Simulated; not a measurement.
# Zr2CN (R-3m): reference runs

Reference runs on Zr2CN: the cell as given and a disturbed copy.

Program: an electronic-structure code. These are calculated values, not measurements. Logs are shortened: lines on timing, memory, paths and dates and some standing lists are left out, and cuts for length are marked.

## 1. The structure

Symmetry: R-3m, No. 166, trigonal system. The conventional cell has a = 3.290 Å, b = 3.290 Å, c = 16.118 Å, α = 90.00°, β = 90.00°, γ = 120.00°. Around Zr (site symmetry 3m) lie 3 C at 2.32 Å and 3 N at 2.34 Å. N (site symmetry -3m) has 6 Zr at 2.34 Å as nearest neighbours. Around C (site symmetry -3m) lie 6 Zr at 2.32 Å.

The cell comes from a database or a generator and needn't be the stable form of this composition.

## 2. Single point, PBE

input.yaml

```yaml
crystal:
  lattice:
    - [1.644982798, 0.9497312612, 5.3726182906]
    - [-1.644982798, 0.9497312612, 5.3726182906]
    - [0.0, -1.8994625224, 5.3726182906]
  atoms:
    - { symbol: Zr, position: [0.25093274, 0.25093274, 0.25093274] }
    - { symbol: Zr, position: [0.74906726, 0.74906726, 0.74906726] }
    - { symbol: "N", position: [0.5, 0.5, 0.5] }
    - { symbol: C, position: [0.0, 0.0, 0.0] }
hamiltonian:
  xc: pbe
  pseudopotentials: { kind: paw }
kpoints:
  mp_grid: { grid: [9, 9, 9] }
scf:
  occupations: { method: fermi_dirac, width: 0.05 }
output:
  forces: true
  stress: true
  eigenvalues: true
  write_density: true
  write_potential: true
  elf: true
  volumetric_format: npy
```

Potentials or basis: built-in PAW.

Launch:

```
dft run input.yaml --threads 2 --pin off --max-ram 5120MiB --backend cpu --events-out ev --progress --plain --runs-dir out
```

The log of the run:

```text
Warning: RAYON_NUM_THREADS=2 ignored (pool sized by the plan → 2); use --threads N
basis.fft_grid_basis auto: the FFT boxes are laid along the combinations [[1, -1, 0], [0, 1, 0], [0, -1, 1]] of the cell's own vectors, 3.290, 5.699 and 3.290 Å long. The dense box has 24×40×24 points. Along the cell's own vectors, as sized, it would have 40×40×40, 2.78 times as many. Of the 12 symmetry operations that the crystal satisfies within crystal.symmetry.tolerance (time reversal apart; of a slab, those that keep its plane) the dense box along the cell's own vectors carries 12, and the one as laid loses 8 of those. basis.fft_grid_basis: typed keeps the cell's own vectors: state it where this run's energies or levels are differenced outside the engine with another run's, or held beside a run that keeps those vectors. Those combinations have planes normal to reciprocal vector 3, as the cell's own vectors have. Each planar average written beside output.write_density, output.write_potential has a row for each plane of the box: 24. The volumetric files lie along those combinations, not along the cell's own vectors: a cube or XSF file states them, and fields.json those of NumPy files.
Engine: dft, x86_64-unknown-linux-gnu
Pseudopotentials: kind: paw
Pseudopotential: Zr, paw, valence charge 12, recommended cutoff 420 eV (normal), Zr.paw
Pseudopotential: N, paw, valence charge 5, recommended cutoff 420 eV (normal), N.paw
Pseudopotential: C, paw, valence charge 4, recommended cutoff 420 eV (normal), C.paw
Functional definition: PBE
  parameter kappa = 0.804
  parameter beta = 0.06672455060314922
  exchange = pbe_x(kappa = kappa, mu = beta*pi^2/3)
  correlation = pbe_c(beta = beta)
Crystal: 4 atoms, lattice volume = 50.362 Å³
Basis set: ecut = 420 eV, 1007 PW (Γ), FFT grids on a1−a2, a2, −a2+a3, exchange–correlation on 48×80×48 points (8 copies of the dense FFT grid, shifted against one another)
Bands: 21, of which v1, the nominal top of the filled ones, is band 17 counted from 1 (16 counted from 0)
Symmetry: 12 space group operations
Space group: R-3m (ITA 166), of the structure as read, at distance tolerance 3.7e-5 Å
k-points: 85 of 729
Non-local potential: Zr, projectors of the file, l = 0: 3, l = 1: 2, l = 2: 2, l = 3: 2
Non-local potential: N, projectors of the file, l = 0: 2, l = 1: 2, l = 2: 1
Non-local potential: C, projectors of the file, l = 0: 2, l = 1: 2, l = 2: 1
PAW form: soft (Blöchl's): semilocal exchange-correlation on the pseudo side does not see the compensation charge
PAW one-centre angular grid: Zr, 590 points (default); XC on 64 Gauss nodes
PAW one-centre angular grid: N, 110 points (default); XC on 64 Gauss nodes
PAW one-centre angular grid: C, 110 points (default); XC on 64 Gauss nodes
Initial density: superposition of atomic densities (neutral atoms: chi_scale 0, normalization atom), corrected by the library's trained network
Initial wavefunctions: pseudopotential atomic-orbital guess
Functional: x = pbe(κ = 0.804, μ = 0.2195149727645171), c = pbe(β = 0.06672455060314922)
SCF iter   1: F=—  HF=-9007.997486 eV  |F-HF|=—  |Δ(HF+E_count)|=         —  Δρ=4.89e-3  dr2=3.78e-2  ethr=1.77e-3  ⟨swp⟩=4.6  Hψ=7442  notcnv=0
preconditioner: auto → Kerker (q_TF=auto, 2.543 Å⁻¹)  [metal: Δε(μ)=0.081 eV  Ē_g=17.118 eV  σ=0.050 eV  W_gap=0.36  n_scr=16 (ndim 8)  ℏωp=28.2 eV  f_vac=0.000  D(μ)=1.32/eV (n_scr^D=2)]
SCF iter   2: F=—  HF=-9007.990883 eV  |F-HF|=—  |Δ(HF+E_count)|=   6.60e-3  Δρ=1.84e-3  dr2=7.01e-3  ethr=1.15e-4  ⟨swp⟩=1.0  Hψ=2466  notcnv=0
SCF iter   3: F=—  HF=-9007.989632 eV  |F-HF|=—  |Δ(HF+E_count)|=   1.25e-3  Δρ=9.92e-4  dr2=2.05e-3  ethr=2.13e-5  ⟨swp⟩=1.5  Hψ=1896  notcnv=0
SCF iter   4: F=—  HF=-9007.989122 eV  |F-HF|=—  |Δ(HF+E_count)|=   5.09e-4  Δρ=5.62e-4  dr2=2.12e-4  ethr=6.22e-6  ⟨swp⟩=2.1  Hψ=2329  notcnv=0
SCF iter   5: F=—  HF=-9007.989071 eV  |F-HF|=—  |Δ(HF+E_count)|=   5.18e-5  Δρ=1.50e-4  dr2=1.15e-5  ethr=6.41e-7  ⟨swp⟩=2.0  Hψ=2507  notcnv=0
SCF iter   6: F=—  HF=-9007.989077 eV  |F-HF|=—  |Δ(HF+E_count)|=   6.60e-6  Δρ=2.96e-5  dr2=3.73e-7  ethr=3.48e-8  ⟨swp⟩=2.1  Hψ=2374  notcnv=0
SCF iter   7: F=-9007.989077 eV  HF=-9007.989077 eV  |F-HF|=1.21e-8  |Δ(HF+E_count)|=   1.95e-8  Δρ=7.37e-6  dr2=3.21e-8  ethr=3.03e-10  ⟨swp⟩=8.8  Hψ=11923  notcnv=0
SCF 1 converged in 7 iterations: F = -9007.989077 eV  dr2 = 3.21e-8
SCF converged after 7 iterations
Free energy (F): -9007.989077 eV
Harris-Foulkes:  -9007.989077 eV  (|F-HF|=1.21e-8)
Internal energy: -9007.978105 eV  (E = F + TS)
E sigma→0 (E₀):  -9007.983591 eV
Entropy (-TS):   -0.010973 eV (-2.743 meV/atom)
Fermi energy:    16.295060 eV
--- Per-component energies (eV) ---
  E_band       = -80.141880
  E_kinetic    = 889.619623
  E_local      = -1229.140795  (includes V_loc(G=0)·N_el)
  E_nonlocal   = 227.190702
  E_hartree    = 369.639706
  E_xc         = -435.711760
  E_vxc        = -523.502874  (∫ρ·V_xc dr)
  E_paw        = -6132.306611  (= ΣΔE_a)
  E_vpaw       = -183.587452  (= ΣTr[D̂ρ^β])
  E_aug_tail   = 0.000143  (compensation charges beyond the density's cutoff)
  E_ewald      = -2697.269112
  E_smearing   = -0.010973  (= −TS)
  E_closure    = 0.000000  (closes the sum)
  Σ components = -9007.989077   (vs F -9007.989077, Δ=0.00e0)
--- Forces (eV/Å), atoms counted from 1 ---
  atom   1  Zr     0.00000000     0.00000000    -0.02374969
  atom   2  Zr     0.00000000     0.00000000     0.02374969
  atom   3  N     -0.00000000    -0.00000000     0.00000000
  atom   4  C     -0.00000000    -0.00000000     0.00000000
  max |Σ_I F_I| component: 2.63e-29 eV/Å
--- Stress (GPa, compression-positive) ---
        0.225927       0.000000       0.000000
        0.000000       0.225927       0.000000
        0.000000       0.000000       0.662764
  P = ⅓ Tr σ = 0.3715 GPa (3.715 kbar)
--- Band table (eV; the first three rows and the last of 85) ---
  k-point 0: bands = ["-32.7704", "-32.6542", "-11.4100", "-10.5259", "-10.5259", "-10.4440", "-10.4414", "-10.4414", "1.3133", "6.1053", "9.6772", "11.7347", "11.7347", "15.2197", "15.4194", "15.4194", "16.4685", "16.4685", "16.4708", "18.2989", "18.2989"]
  k-point 1: bands = ["-32.7580", "-32.6488", "-11.3638", "-10.6067", "-10.5422", "-10.5390", "-10.4622", "-10.4569", "1.4303", "6.0217", "9.9726", "11.8399", "11.8958", "14.1320", "14.6702", "14.8787", "16.3481", "17.1425", "17.1603", "18.6755", "19.1609"]
  k-point 2: bands = ["-32.7253", "-32.6362", "-11.2371", "-10.8076", "-10.7754", "-10.5822", "-10.5156", "-10.4992", "1.6641", "5.9804", "10.6174", "11.8219", "12.0686", "12.9229", "13.7810", "14.2514", "16.1452", "18.2064", "18.2291", "18.5846", "19.4976"]
  k-point 84: bands = ["-32.7084", "-32.6991", "-10.9817", "-10.9281", "-10.5797", "-10.5340", "-10.5112", "-10.4708", "1.6391", "5.6449", "11.5392", "11.6310", "12.2631", "12.8961", "13.6460", "13.8750", "16.4788", "17.6372", "17.7924", "18.6819", "18.7030"]
```

Run time: 5.2 s. Hardware: 2 threads of Intel Xeon at 2.70GHz, shared host; peak memory 0.42 GiB.

Results:

| Item | Value |
| --- | --- |
| Free energy | -9007.9891 eV |
| Pressure | 0.4 GPa |
| Largest force | 0.024 eV/Å |
| Band gap on the k mesh | none (metal or under the smearing width) |

Forces on the atoms (eV/Å):
```
Zr   0.000  0.000 -0.024
Zr   0.000  0.000  0.024
N    0.000  0.000  0.000
C    0.000  0.000  0.000
```

Stress tensor (GPa, compression positive):
```
0.23 0.00 0.00
0.00 0.23 0.00
0.00 0.00 0.66
```

## 3. Single point, PBE (atoms moved at random, drawn with an rms of 0.05 Å)

input.yaml

```yaml
crystal:
  lattice:
    - [1.644982798, 0.9497312612, 5.3726182906]
    - [-1.644982798, 0.9497312612, 5.3726182906]
    - [0.0, -1.8994625224, 5.3726182906]
  atoms:
    - { symbol: Zr, position: [0.268861, 0.241857, 0.248391] }
    - { symbol: Zr, position: [0.738412, 0.76513, 0.747479] }
    - { symbol: "N", position: [0.498514, 0.510789, 0.493655] }
    - { symbol: C, position: [0.003535, -0.005475, 0.010357] }
hamiltonian:
  xc: pbe
  pseudopotentials: { kind: paw }
kpoints:
  mp_grid: { grid: [9, 9, 9] }
scf:
  occupations: { method: fermi_dirac, width: 0.05 }
output:
  forces: true
  stress: true
  eigenvalues: true
```

Potentials or basis: built-in PAW.

Launch:

```
dft run input.yaml --threads 2 --pin off --max-ram 5120MiB --backend cpu --events-out ev --progress --plain --runs-dir out
```

The log of the run:

```text
Warning: RAYON_NUM_THREADS=2 ignored (pool sized by the plan → 2); use --threads N
basis.fft_grid_basis auto: the FFT boxes are laid along the combinations [[1, 0, -1], [0, 1, -1], [0, 0, 1]] of the cell's own vectors, 3.290, 3.290 and 5.699 Å long. The dense box has 24×24×40 points. Along the cell's own vectors, as sized, it would have 40×40×40, 2.78 times as many. basis.fft_grid_basis: typed keeps the cell's own vectors: state it where this run's energies or levels are differenced outside the engine with another run's, or held beside a run that keeps those vectors.
[... 10 set-up lines as earlier in the session ...]
Crystal: 4 atoms, lattice volume = 50.362 Å³
Basis set: ecut = 420 eV, 1007 PW (Γ), FFT grids on a1−a3, a2−a3, a3, exchange–correlation on 48×48×80 points (8 copies of the dense FFT grid, shifted against one another)
Bands: 21, of which v1, the nominal top of the filled ones, is band 17 counted from 1 (16 counted from 0)
Symmetry: 1 space group operations
Space group: P1 (ITA 1), of the structure as read, at distance tolerance 3.7e-5 Å
k-points: 365 of 729 (time reversal used)
[... 10 set-up lines as earlier in the session ...]
SCF iter   1: F=—  HF=-9007.963073 eV  |F-HF|=—  |Δ(HF+E_count)|=         —  Δρ=4.88e-3  dr2=3.72e-2  ethr=1.77e-3  ⟨swp⟩=4.6  Hψ=31851  notcnv=0
preconditioner: auto → Kerker (q_TF=auto, 2.543 Å⁻¹)  [metal: Δε(μ)=0.009 eV  Ē_g=17.111 eV  σ=0.050 eV  W_gap=0.05  n_scr=16 (ndim 8)  ℏωp=28.2 eV  f_vac=0.000  D(μ)=1.31/eV (n_scr^D=2)]
SCF iter   2: F=—  HF=-9007.956353 eV  |F-HF|=—  |Δ(HF+E_count)|=   6.72e-3  Δρ=1.85e-3  dr2=6.84e-3  ethr=1.13e-4  ⟨swp⟩=1.0  Hψ=10588  notcnv=0
SCF iter   3: F=—  HF=-9007.955133 eV  |F-HF|=—  |Δ(HF+E_count)|=   1.22e-3  Δρ=9.89e-4  dr2=2.05e-3  ethr=2.07e-5  ⟨swp⟩=1.5  Hψ=8326  notcnv=0
SCF iter   4: F=—  HF=-9007.954633 eV  |F-HF|=—  |Δ(HF+E_count)|=   5.00e-4  Δρ=5.53e-4  dr2=2.13e-4  ethr=6.20e-6  ⟨swp⟩=2.1  Hψ=10098  notcnv=0
SCF iter   5: F=—  HF=-9007.954580 eV  |F-HF|=—  |Δ(HF+E_count)|=   5.32e-5  Δρ=1.52e-4  dr2=1.18e-5  ethr=6.47e-7  ⟨swp⟩=2.0  Hψ=10764  notcnv=0
SCF iter   6: F=—  HF=-9007.954586 eV  |F-HF|=—  |Δ(HF+E_count)|=   5.23e-6  Δρ=3.02e-5  dr2=4.01e-7  ethr=3.58e-8  ⟨swp⟩=2.1  Hψ=10162  notcnv=0
SCF iter   7: F=-9007.954586 eV  HF=-9007.954586 eV  |F-HF|=1.26e-8  |Δ(HF+E_count)|=   1.73e-8  Δρ=7.45e-6  dr2=3.28e-8  ethr=3.03e-10  ⟨swp⟩=5.3  Hψ=33510  notcnv=0
SCF 1 converged in 7 iterations: F = -9007.954586 eV  dr2 = 3.28e-8
SCF converged after 7 iterations
Free energy (F): -9007.954586 eV
Harris-Foulkes:  -9007.954586 eV  (|F-HF|=1.26e-8)
Internal energy: -9007.943770 eV  (E = F + TS)
E sigma→0 (E₀):  -9007.949178 eV
Entropy (-TS):   -0.010815 eV (-2.704 meV/atom)
Fermi energy:    16.286009 eV
--- Per-component energies (eV) ---
  E_band       = -80.072670
  E_kinetic    = 889.840150
  E_local      = -1229.768863  (includes V_loc(G=0)·N_el)
  E_nonlocal   = 227.249933
  E_hartree    = 369.897715
  E_xc         = -435.768210
  E_vxc        = -523.575507  (∫ρ·V_xc dr)
  E_paw        = -6132.327104  (= ΣΔE_a)
  E_vpaw       = -183.613273  (= ΣTr[D̂ρ^β])
  E_aug_tail   = 0.000144  (compensation charges beyond the density's cutoff)
  E_ewald      = -2697.067534
  E_smearing   = -0.010815  (= −TS)
  E_closure    = -0.000000  (closes the sum)
  Σ components = -9007.954586   (vs F -9007.954586, Δ=0.00e0)
--- Forces (eV/Å), atoms counted from 1 ---
  atom   1  Zr    -0.40152943    -0.15571614    -0.18277014
  atom   2  Zr     0.40988260    -0.10900608     0.32071583
  atom   3  N      0.19738891    -0.14180539     0.18861231
  atom   4  C     -0.20573715     0.40651653    -0.32655779
  max |Σ_I F_I| component: 1.11e-5 eV/Å
--- Stress (GPa, compression-positive) ---
        0.573803       0.649473       1.241390
        0.649473       0.445159       0.053268
        1.241390       0.053268       1.511378
  P = ⅓ Tr σ = 0.8434 GPa (8.434 kbar)
--- Band table (eV; the first three rows and the last of 365) ---
  k-point 0: bands = ["-32.7721", "-32.6442", "-11.4103", "-10.5316", "-10.5264", "-10.4400", "-10.4341", "-10.4315", "1.3334", "6.0936", "9.6856", "11.7376", "11.7808", "15.2019", "15.3655", "15.3788", "16.4610", "16.4737", "16.4837", "18.2688", "18.2951"]
  k-point 1: bands = ["-32.7600", "-32.6384", "-11.3641", "-10.6102", "-10.5477", "-10.5306", "-10.4567", "-10.4474", "1.4515", "6.0100", "9.9823", "11.8621", "11.9249", "14.1024", "14.6557", "14.8437", "16.3464", "17.1231", "17.1504", "18.6526", "19.1872"]
  k-point 2: bands = ["-32.7285", "-32.6247", "-11.2373", "-10.8128", "-10.7667", "-10.5899", "-10.5084", "-10.4882", "1.6880", "5.9667", "10.6294", "11.8453", "12.1050", "12.8897", "13.7739", "14.2190", "16.1397", "18.1123", "18.2367", "18.6655", "19.4613"]
  k-point 364: bands = ["-32.6613", "-32.6062", "-11.2468", "-11.1468", "-10.8240", "-10.7037", "-10.6708", "-10.5934", "1.9044", "6.2470", "10.6335", "11.5525", "12.1352", "12.4103", "13.1733", "13.9903", "15.6746", "17.7536", "20.0144", "20.0573", "20.4983"]
```

Wall time 21 s (2 threads of Intel Xeon at 2.70GHz, shared host); peak memory 0.68 GiB.

What came out:

```
Free energy            : -9007.9546 eV
Pressure               : 0.8 GPa
Largest force          : 0.561 eV/Å
Band gap on the k mesh : none (metal or under the smearing width)
```

Forces in eV/Å, atoms in the order of the input:
```
Zr  -0.402 -0.156 -0.183
Zr   0.410 -0.109  0.321
N    0.197 -0.142  0.189
C   -0.206  0.407 -0.327
```
